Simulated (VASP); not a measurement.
The system is La3In.

```
La In
1.0
     5.11000    0.00000    0.00000
     0.00000    5.11000    0.00000
     0.00000    0.00000    5.11000
La In
3 1
Direct
  0.00000 0.50000 0.50000
  0.50000 0.00000 0.50000
  0.50000 0.50000 0.00000
  0.00000 0.00000 0.00000
```

```yaml
Program: VASP 6.6.1
Task: relaxation of cell and atoms
Functional: PBE
Potentials_or_basis: VASP PAW PBE potentials, release 64 (La, In)
Cutoff: 300 eV
k_mesh: 4 × 4 × 4
Occupations: methfessel-paxton, width 0.1 eV
Spin: no spin polarisation
```

At the start: pressure -0.9 GPa; volume 33.36 Å³/atom.

Q: Where does the relaxation end?

A: Over 3 steps the energy falls by 2.1 meV/atom and the volume is 32.61 Å³/atom (-2.2 %); space group Pm-3m (No. 221, to 0.05 Å).

The path:
```
step  energy change (eV)  largest force (eV/Å)  pressure (GPa)  volume (Å³)
   1              0.0000                0.0000           -0.89       133.43
   2             -0.0082                0.0000            0.17       129.88
   3             -0.0085                0.0000            0.01       130.43
```

Final structure:
```
La In
1.0
     5.07139    0.00000    0.00000
     0.00000    5.07139    0.00000
     0.00000    0.00000    5.07139
La In
3 1
Direct
  0.00000 0.50000 0.50000
  0.50000 0.00000 0.50000
  0.50000 0.50000 0.00000
  0.00000 0.00000 0.00000
```

Cost: the PBE cell relaxation behind this (4 atoms in its input) took 51 s on one MPI rank of Intel Xeon Platinum 8488C (Sapphire Rapids). Command: `mpirun -np 1 vasp_std > vasp.out`. The host was shared, so the time is rough.
